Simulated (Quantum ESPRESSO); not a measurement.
# In2Au (Fm-3m) in Quantum ESPRESSO: reference runs

Aim: a first look at In2Au with PBEsol, on the cell as given and on a disturbed one, and energy against volume gives the equilibrium volume and stiffness.

Program: Quantum ESPRESSO 7.5. These are calculated values, not measurements. Logs are shortened: lines on timing, memory, paths and dates and some standing lists are left out, and cuts for length are marked.

## Step 1: The crystal as given

The structure is cubic, space group Fm-3m (No. 225). The conventional cell has a = 6.502 Å, b = 6.502 Å, c = 6.502 Å, α = 90.00°, β = 90.00°, γ = 90.00°. Around Au (site symmetry m-3m) lie 8 In at 2.82 Å. In (site symmetry -43m) has 4 Au at 2.82 Å as nearest neighbours.

## Step 2: Single point, PBEsol

File pw.in:

```
&CONTROL
  calculation = 'scf'
  prefix = 'pwscf'
  outdir = './tmp'
  pseudo_dir = './pseudo'
  tprnfor = .true.
  tstress = .true.
  disk_io = 'low'
/
&SYSTEM
  ibrav = 0
  nat = 3
  ntyp = 2
  ecutwfc = 56
  ecutrho = 448
  nbnd = 27
  occupations = 'smearing'
  smearing = 'fd'
  degauss = 0.00367493
/
&ELECTRONS
  conv_thr = 6d-10
  electron_maxstep = 120
  mixing_beta = 0.5
/
ATOMIC_SPECIES
Au   196.9666 au_pbesol_v1.uspp.F.UPF
In   114.8180 in_pbesol_v1.4.uspp.F.UPF
CELL_PARAMETERS angstrom
   0.0000000000    3.2510000000    3.2510000000
   3.2510000000    0.0000000000    3.2510000000
   3.2510000000    3.2510000000    0.0000000000
ATOMIC_POSITIONS crystal
Au     0.0000000000    0.0000000000    0.0000000000
In     0.7500000000    0.7500000000    0.7500000000
In     0.2500000000    0.2500000000    0.2500000000
K_POINTS automatic
7 7 7 0 0 0
```

File pp_density.in:

```
&INPUTPP
  prefix = 'pwscf'
  outdir = './tmp'
  filplot = 'density.dat'
  plot_num = 0
/
&PLOT
  nfile = 1
  filepp(1) = 'density.dat'
  iflag = 3
  output_format = 6
  fileout = 'density.cube'
/
```

File pp_potential.in:

```
&INPUTPP
  prefix = 'pwscf'
  outdir = './tmp'
  filplot = 'potential.dat'
  plot_num = 11
/
&PLOT
  nfile = 1
  filepp(1) = 'potential.dat'
  iflag = 3
  output_format = 6
  fileout = 'potential.cube'
/
```

Potentials or basis: GBRV 1.5 PBEsol.

Run with:

```bash
OMP_NUM_THREADS=1 mpirun -n 2 pw.x -nk 2 -in pw.in > pw.out
OMP_NUM_THREADS=1 mpirun -n 1 pp.x -in pp_density.in > pp_density.out
OMP_NUM_THREADS=1 mpirun -n 1 pp.x -in pp_potential.in > pp_potential.out
```

pw.out:

```text
This program is part of the open-source Quantum ESPRESSO suite
     for quantum simulation of materials; please cite
         "P. Giannozzi et al., J. Phys.:Condens. Matter 21 395502 (2009);
         "P. Giannozzi et al., J. Phys.:Condens. Matter 29 465901 (2017);
         "P. Giannozzi et al., J. Chem. Phys. 152 154105 (2020);
     in publications or presentations arising from this work. More details at

     Message from routine setup:
     using ibrav=0 with symmetry is DISCOURAGED, use correct ibrav instead

     K-points division:     npool     =       2
     Subspace diagonalization in iterative solution of the eigenvalue problem:
     a serial algorithm will be used

     G-vector sticks info
     --------------------
     sticks:   dense  smooth     PW     G-vecs:    dense   smooth      PW
     Sum        2335    1159    349                74249    26301    4279

     Using Slab Decomposition

     bravais-lattice index     =            0
     lattice parameter (alat)  =       8.6882  a.u.
     unit-cell volume          =     463.7431 (a.u.)^3
     number of atoms/cell      =            3
     number of atomic types    =            2
     number of electrons       =        37.00
     number of Kohn-Sham states=           27
     kinetic-energy cutoff     =      56.0000  Ry
     charge density cutoff     =     448.0000  Ry
     scf convergence threshold =      6.0E-10
     mixing beta               =       0.5000
     number of iterations used =            8  plain     mixing
     Exchange-correlation= SLA  PW   PSX  PSC
                           (   1   4  10   8   0   0   0)

     celldm(1)=   8.688220  celldm(2)=   0.000000  celldm(3)=   0.000000
     celldm(4)=   0.000000  celldm(5)=   0.000000  celldm(6)=   0.000000

     crystal axes: (cart. coord. in units of alat)
               a(1) = (   0.000000   0.707107   0.707107 )
               a(2) = (   0.707107   0.000000   0.707107 )
               a(3) = (   0.707107   0.707107   0.000000 )

     reciprocal axes: (cart. coord. in units 2 pi/alat)
               b(1) = ( -0.707107  0.707107  0.707107 )
               b(2) = (  0.707107 -0.707107  0.707107 )
               b(3) = (  0.707107  0.707107 -0.707107 )

     PseudoPot. # 1 for Au read from file:
     au_pbesol_v1.uspp.F.UPF
     Pseudo is Ultrasoft + core correction, Zval = 11.0
     Generated by new atomic code, or converted to UPF format
     Using radial grid of  985 points,  7 beta functions with:
                l(1) =   0
                l(2) =   0
                l(3) =   1
                l(4) =   1
                l(5) =   2
                l(6) =   2
                l(7) =   3
     Q(r) pseudized with  6 coefficients,  rinner =    1.900   1.900   1.900
                                                       1.900   1.900   1.900
                                                       1.900

     PseudoPot. # 2 for In read from file:
     in_pbesol_v1.4.uspp.F.UPF
     Pseudo is Ultrasoft + core correction, Zval = 13.0
     Generated by new atomic code, or converted to UPF format
     Using radial grid of  889 points,  6 beta functions with:
                l(1) =   0
                l(2) =   0
                l(3) =   1
                l(4) =   1
                l(5) =   2
                l(6) =   2
     Q(r) pseudized with  6 coefficients,  rinner =    1.400   1.400   1.400
                                                       1.400   1.400

     atomic species   valence    mass     pseudopotential
     Au               11.00   196.96660     Au( 1.00)
     In               13.00   114.81800     In( 1.00)

     48 Sym. Ops., with inversion, found

   Cartesian axes

     site n.     atom                  positions (alat units)
         1        Au     tau(   1) = (   0.0000000   0.0000000   0.0000000  )
         2        In     tau(   2) = (   1.0606602   1.0606602   1.0606602  )
         3        In     tau(   3) = (   0.3535534   0.3535534   0.3535534  )

     number of k points=    20  Fermi-Dirac smearing, width (Ry)=  0.0037
                       cart. coord. in units 2pi/alat
        k(    1) = (   0.0000000   0.0000000   0.0000000), wk =   0.0058309
        k(    2) = (   0.1010153   0.1010153  -0.1010153), wk =   0.0466472
        k(    3) = (   0.2020305   0.2020305  -0.2020305), wk =   0.0466472
        k(    4) = (   0.3030458   0.3030458  -0.3030458), wk =   0.0466472
        k(    5) = (   0.2020305  -0.0000000   0.0000000), wk =   0.0349854
        k(    6) = (   0.3030458   0.1010153  -0.1010153), wk =   0.1399417
[... 12 lines left out ...]
        k(   19) = (  -0.1010153  -0.5050763   0.7071068), wk =   0.1399417
        k(   20) = (   0.0000000  -0.4040610   0.6060915), wk =   0.1399417

     Dense  grid:    74249 G-vectors     FFT dimensions: (  60,  60,  60)

     Smooth grid:    26301 G-vectors     FFT dimensions: (  45,  45,  45)

     Initial potential from superposition of free atoms

     starting charge      33.9999, renormalised to      37.0000
     Starting wfcs are   27 randomized atomic wfcs

     Self-consistent Calculation

     iteration #  1     ecut=    56.00 Ry     beta= 0.50
     Davidson diagonalization with overlap
     ethr =  1.00E-02,  avg # of iterations =  5.7

     total energy              =    -379.29611934 Ry
     estimated scf accuracy    <       5.77713909 Ry

     iteration #  2     ecut=    56.00 Ry     beta= 0.50
     Davidson diagonalization with overlap
     ethr =  1.00E-02,  avg # of iterations =  2.1
[... 57 lines left out ...]
     total energy              =    -381.18118191 Ry
     estimated scf accuracy    <          2.1E-09 Ry

     iteration # 11     ecut=    56.00 Ry     beta= 0.50
     Davidson diagonalization with overlap
     ethr =  5.58E-12,  avg # of iterations =  2.3

     End of self-consistent calculation

          k = 0.0000 0.0000 0.0000 (  3287 PWs)   bands (ev):

    -3.2768  -3.2768  -3.1231  -3.1231  -3.1231  -2.8411  -2.8411  -2.8411
    -2.6380  -2.6380   1.5181   5.9028   5.9028   5.9028   6.7683   6.7683
    11.8541  14.6381  14.6381  14.6381  15.3157  15.3157  15.3157  15.6992
    17.1256  17.1256  17.1256

          k = 0.1010 0.1010-0.1010 (  3302 PWs)   bands (ev):

    -3.2462  -3.2462  -3.1226  -3.1084  -3.1084  -2.8538  -2.8538  -2.8469
    -2.6720  -2.6720   1.7627   5.7412   5.9687   5.9687   6.7429   6.7429
    11.2166  13.0069  13.8497  13.8497  15.4310  15.7807  15.7807  16.5308
    17.3632  17.3632  18.7751
[... 8 lines left out ...]
          k = 0.3030 0.3030-0.3030 (  3269 PWs)   bands (ev):

    -3.0584  -3.0386  -3.0386  -3.0091  -3.0091  -2.9455  -2.9455  -2.9393
    -2.8916  -2.8916   3.3624   5.1447   6.1674   6.1674   6.7462   6.7462
     7.1811  12.4867  12.4867  13.2632  14.4123  15.2326  15.2326  19.6047
    20.2069  20.2069  22.4216

          k = 0.2020-0.0000 0.0000 (  3287 PWs)   bands (ev):

    -3.2667  -3.2093  -3.1407  -3.0965  -3.0965  -2.8619  -2.8619  -2.8362
    -2.7225  -2.6396   1.8469   5.7158   5.9853   5.9853   6.6979   6.7617
    11.6237  12.7529  12.7529  12.8947  15.5832  15.7497  16.9405  16.9405
    18.1211  18.1211  18.1557

          k = 0.3030 0.1010-0.1010 (  3280 PWs)   bands (ev):

    -3.2292  -3.1444  -3.1234  -3.0619  -3.0606  -2.8955  -2.8918  -2.8481
    -2.8157  -2.6753   2.4072   5.4633   6.1049   6.1108   6.6368   6.7494
     9.8608  11.6244  11.9181  13.0920  15.5589  16.1220  16.7326  17.0212
    19.0030  19.4096  21.2158
[... 22 lines left out ...]
          k =-0.0000-0.2020 0.2020 (  3281 PWs)   bands (ev):

    -3.2303  -3.1682  -3.1265  -3.0933  -3.0688  -2.8897  -2.8688  -2.8498
    -2.7615  -2.6847   2.1650   5.5492   6.0273   6.0820   6.6761   6.7501
    10.5571  10.9322  14.0513  14.0648  14.7398  15.1264  16.1799  17.3383
    17.5007  19.5245  20.3198

          k = 0.4041-0.0000 0.0000 (  3291 PWs)   bands (ev):

    -3.2440  -3.1799  -3.0581  -3.0361  -3.0361  -2.9157  -2.9086  -2.9086
    -2.8186  -2.6432   2.8286   5.3564   6.2315   6.2315   6.5056   6.7467
     9.9795  10.9469  10.9469  11.3939  14.4644  18.2603  18.3774  18.3774
    20.4061  20.5747  20.5747

          k = 0.5051 0.1010-0.1010 (  3272 PWs)   bands (ev):

    -3.2079  -3.1770  -3.0112  -3.0001  -2.9971  -2.9718  -2.9466  -2.9392
    -2.8286  -2.6793   3.6662   5.1852   6.2048   6.3670   6.6054   6.7394
     8.2721   9.5888  10.4772  12.2431  14.8536  18.0390  18.4121  19.1438
    21.6734  21.6926  22.4913

          k =-0.1010-0.5051 0.5051 (  3270 PWs)   bands (ev):

    -3.1300  -3.1299  -3.0897  -3.0070  -2.9818  -2.9576  -2.9508  -2.8805
    -2.8660  -2.7754   4.4451   5.1113   6.0690   6.4273   6.6732   6.7935
     7.1294   8.6620  10.7238  12.8025  16.5204  17.2835  17.6768  19.3689
    20.2093  20.7040  23.3187

          k = 0.0000-0.4041 0.4041 (  3274 PWs)   bands (ev):

    -3.1453  -3.0843  -3.0276  -3.0225  -3.0214  -2.9462  -2.9210  -2.9081
    -2.8916  -2.8009   3.8790   5.1649   6.1499   6.3979   6.5802   6.6997
     8.2020   8.2460  11.6205  13.3153  16.2711  16.7202  17.3905  19.1441
    19.4703  19.6757  22.2519

          k = 0.6061-0.0000 0.0000 (  3286 PWs)   bands (ev):

    -3.2257  -3.2099  -3.0625  -2.9866  -2.9866  -2.9462  -2.9462  -2.9381
    -2.8095  -2.6460   4.4027   5.1137   6.0164   6.5368   6.5368   6.7345
     7.6546   9.8100   9.8100  11.3096  14.0201  20.0976  20.0976  21.0151
    21.8402  22.6172  22.6178

          k =-0.0000-0.6061 0.6061 (  3284 PWs)   bands (ev):

    -3.1985  -3.1916  -3.0908  -2.9717  -2.9703  -2.9689  -2.9613  -2.9047
    -2.8235  -2.6811   5.0382   5.2167   5.5012   6.5753   6.6886   6.8163
     7.1298   8.7806   9.9045  12.0758  14.6376  19.4169  19.4284  20.6179
    21.5133  21.7888  23.3695

          k = 0.4041 0.2020 0.0000 (  3274 PWs)   bands (ev):

    -3.2008  -3.1450  -3.0355  -3.0244  -3.0069  -2.9490  -2.9394  -2.9065
    -2.8450  -2.7049   3.1060   5.2774   6.1461   6.2860   6.5867   6.7632
     9.1352   9.4375  11.4229  13.5289  15.5560  15.7705  17.4335  18.7171
    19.4030  21.5396  21.9628

          k =-0.2020-0.4041 0.6061 (  3278 PWs)   bands (ev):

    -3.1388  -3.1085  -3.0463  -3.0197  -2.9940  -2.9491  -2.9448  -2.9031
    -2.8772  -2.7871   4.0369   5.1321   6.1574   6.3756   6.6140   6.7806
     7.4241   9.0943  10.6847  14.2573  14.9578  16.8787  18.1807  18.7285
    19.5566  21.0678  23.1206

          k =-0.1010-0.5051 0.7071 (  3298 PWs)   bands (ev):

    -3.1836  -3.1675  -3.0776  -2.9942  -2.9812  -2.9587  -2.9500  -2.9034
    -2.8381  -2.7105   4.5640   5.0995   5.9825   6.5463   6.6023   6.8140
     7.4863   8.6573   9.7034  13.1011  15.1401  17.2325  19.7918  19.9653
    20.8225  22.4437  22.7459

          k = 0.0000-0.4041 0.6061 (  3286 PWs)   bands (ev):

    -3.1286  -3.1254  -3.1155  -3.0442  -2.9708  -2.9609  -2.9276  -2.8686
    -2.8353  -2.7929   4.8482   5.1214   6.0426   6.3294   6.5581   6.8744
     7.5061   7.9157   9.8130  14.0791  16.0564  16.6555  17.8958  19.6028
    21.0865  21.8238  22.9254

     the Fermi energy is    11.5986 ev

!    total energy              =    -381.18118191 Ry
     estimated scf accuracy    <          1.5E-11 Ry
     smearing contrib. (-TS)   =      -0.00104428 Ry
     internal energy E=F+TS    =    -381.18013763 Ry

     The total energy is F=E-TS. E is the sum of the following terms:
     one-electron contribution =     -81.50185823 Ry
     hartree contribution      =      75.71792146 Ry
     xc contribution           =    -136.81160267 Ry
     ewald contribution        =    -238.58459819 Ry

     convergence has been achieved in  11 iterations

     Forces acting on atoms (cartesian axes, Ry/au):

     atom    1 type  1   force =     0.00000000    0.00000000    0.00000000
     atom    2 type  2   force =     0.00000000    0.00000000    0.00000000
     atom    3 type  2   force =     0.00000000    0.00000000    0.00000000

     Total force =     0.000000     Total SCF correction =     0.000000

     Computing stress (Cartesian axis) and pressure

          total   stress  (Ry/bohr**3)                   (kbar)     P=       11.07
   0.00007527  -0.00000000   0.00000000           11.07       -0.00        0.00
  -0.00000000   0.00007527  -0.00000000           -0.00       11.07       -0.00
   0.00000000  -0.00000000   0.00007527            0.00       -0.00       11.07

=------------------------------------------------------------------------------=
   JOB DONE.
=------------------------------------------------------------------------------=
```

Wall time 35 s (2 MPI ranks of Arm Neoverse V2, shared host); peak memory 0.62 GiB.

What came out:

- Free energy: -5186.2342 eV
- Pressure: 1.1 GPa
- Band gap on the k mesh: none (metal or under the smearing width)

Levels at points of the mesh, in eV from the Fermi level:
```
           k point  band 15  band 16  band 17  band 18  band 19  band 20  band 21  band 22
(0.00, 0.00, 0.00)    -4.83    -4.83     0.26     3.04     3.04     3.04     3.72     3.72
```

(Continued in part 2 of 2.)
